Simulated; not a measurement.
Run this with the Python package of the program (0.2.0) and show what comes out.

`xc_inagte2.py`:
```python
from dataclasses import dataclass
import warnings

import dft as az


@dataclass
class RunConfig:
    k_density: float = 3.4
    filling: str = "Gaussian"
    smearing_width: float = 0.1


cfg = RunConfig()


def main() -> None:
    warnings.simplefilter("ignore", az.DeckWarning)

    xtal = (
        az.Lattice.from_parameters(4.29714, 4.29714, 20.86637, alpha=90, beta=90, gamma=120)
        .space_group(166)
        .atom("In", (1 / 3, 2 / 3, 1 / 6))
        .atom("Ag", (0.0, 0.0, 0.0))
        .atom("Te", (0.0, 0.0, 0.2522))
        .primitive()
    )

    base = xtal.calculation().kpoints(density=cfg.k_density).occupations(cfg.filling, width=cfg.smearing_width)

    rows = []
    for value in ["blyp", "pbesol", "lda"]:
        rep = base.functional(value).run().report
        rows.append((value, rep["free_energy_ev"] / len(rep["lattice"]["sites"]), rep["n_iterations"], rep["n_kpoints"]))

    print("  functional   F/atom (eV)    iterations      k-points")
    for row in rows:
        print(f"{str(row[0]):>12s}  {row[1]:12.5f}  {row[2]:12d}  {row[3]:12d}")


if __name__ == "__main__":
    main()
```

```console
$ python xc_inagte2.py
  functional   F/atom (eV)    iterations      k-points
        blyp   -6803.63543             7            32
      pbesol   -6712.82023             8            32
         lda   -6642.54980             8            32
```

BLYP can be off by several per cent in the lattices of metals, and by several GPa in the pressure at a fixed cell. This cell is a computed structure, which may not be the phase found in nature. Total energies of different functionals can't be compared; pressures, moments and gaps at this one structure can. The whole script took 18 s on 1 thread of Intel(R) Xeon(R) Processor @ 2.30GHz (shared host), peak memory 0.6 GiB.
